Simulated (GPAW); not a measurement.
Write an ASE script for GPAW 26.7.0 that does the following.

| Property | Result |
| --- | --- |
| Task | relaxation of cell and atoms |
| Functional | PBEsol |
| Potentials or basis | PAW data sets generated in the run's folder for this functional |
| Cutoff | 800 eV |
| Basis | pw |
| k mesh | 10 × 10 × 10 |
| Occupations | fermi-dirac, width 0.05 eV |
| Spin | no spin polarisation |
| Target pressure | 2 GPa |
| Maxiter | 150 |
| Optimizer | BFGS |
| Fmax | 0.02 eV/Å |
| Max steps | 60 |
| Target pressure | 2 GPa |
| Convergence | density=1e-05 forces=0.0001 |

Crystal: BP.

```
P B
1.0
     0.00000    2.26900    2.26900
     2.26900    0.00000    2.26900
     2.26900    2.26900    0.00000
P B
1 1
Direct
  0.75000 0.75000 0.75000
  0.00000 0.00000 0.00000
```

One way to write it, as run:

run.py

```python
from ase import Atoms
from ase.filters import FrechetCellFilter
from ase.io import write
from ase.optimize import BFGS
from ase.units import GPa
from gpaw import GPAW, PW, setup_paths

setup_paths.insert(0, '.')

atoms = Atoms(['P', 'B'],
              cell=[[0.0, 2.269, 2.269],
                    [2.269, 0.0, 2.269],
                    [2.269, 2.269, 0.0]],
              scaled_positions=[[0.75, 0.75, 0.75],
                                [0.0, 0.0, 0.0]],
              pbc=True)

calc = GPAW(mode=PW(800),
            xc='PBEsol',
            kpts={'size': (10, 10, 10), 'gamma': True},
            occupations={'name': 'fermi-dirac', 'width': 0.05},
            nbands=11,
            convergence={'density': 1e-05, 'forces': 0.0001},
            maxiter=150,
            txt='gpaw.txt')
atoms.calc = calc
opt = BFGS(FrechetCellFilter(atoms, scalar_pressure=2 * GPa), trajectory='relax.traj', logfile='-')
done = opt.run(fmax=0.02, steps=60)
calc.write('gs.gpw')
write('result.traj', atoms)
print('Converged:', done)
print('Cell:', atoms.cell.cellpar().round(4))
print('Volume:', round(atoms.get_volume(), 4))
print(atoms.get_scaled_positions().round(5))
```

Potentials or basis: PAW data sets generated in the run's folder for this functional, pw.

Command:

```sh
$ gpaw-setup -f PBEsol B P
$ OMP_NUM_THREADS=1 python run.py
```

Results of the run:

- Relaxed volume: 11.42 Å³/atom
- Relaxed cell: a = 3.185 Å, b = 3.185 Å, c = 3.185 Å, α = 60.00°, β = 60.00°, γ = 60.00°
- Space group after relaxing (to 0.05 Å): F-43m (No. 216)
- Energy change on relaxing (the enthalpy is what falls): +0.4 meV/atom
- Ionic steps: 3
- Pressure after relaxing: 2.1 GPa
- Band gap on the k mesh: 1.11 eV, indirect (least direct gap 3.40 eV)

Caveat: the real-space grid changes only in steps as the cell moves.

Run time: 29 s on 1 thread of Arm Neoverse V2 (shared host), peak memory 0.19 GiB.
